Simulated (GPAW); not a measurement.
## MnSe: energy against volume and a worked fit

```yaml
crystal:
  lattice:
    - [0.00000, 2.91000, 2.91000]
    - [2.91000, 0.00000, 2.91000]
    - [2.91000, 2.91000, 0.00000]
  atoms:
    - { symbol: Se, position: [0.75000, 0.75000, 0.75000] }
    - { symbol: Mn, position: [0.00000, 0.00000, 0.00000] }
```

The cell was scaled at fixed shape and fractions and run with GPAW, PAW data sets generated for this functional, cutoff 600 eV; BLYP+D3(BJ), k mesh 6 × 6 × 6 on the cell of 2 atoms, fermi-dirac occupations of 0.05 eV, collinear spin, ferromagnetic start, no spin-orbit coupling. Energies are those that the program minimises, any entropy of the smearing included. The magnetic state is the one that the start led to, which needn't be the lowest.

```csv
V (Å³/atom),energy over the lowest row (meV/atom)
23.1636,2.779
23.6565,0.000
24.1493,0.072
24.6422,3.160
25.1350,8.611
25.6279,?
26.1207,24.961
```

Fit the third-order Birch-Murnaghan form, give V0, B0 and B′, and predict the energy left open.

With y = (V0/V)^(2/3), E = E0 + (9 V0 B0/16) [(y - 1)³ B′ + (y - 1)² (6 - 4y)]. Least squares through the rows shown give V0 = 23.8538 Å³/atom, E0 = -0.357 meV, B0 = 47.29 GPa (1 eV/Å³ = 160.218 GPa) and B′ = 6.48, with a largest miss of 0.111 meV, so B0 and B′ are loose. At V = 25.6279 the form with these constants gives 15.917 meV; the run gave 15.947 meV an atom.

The BLYP+D3(BJ) equation of state behind this (2 atoms in its input) took 2.8 min of wall time on one thread of Arm Neoverse V1. The host was shared with other jobs, which can slow a run.
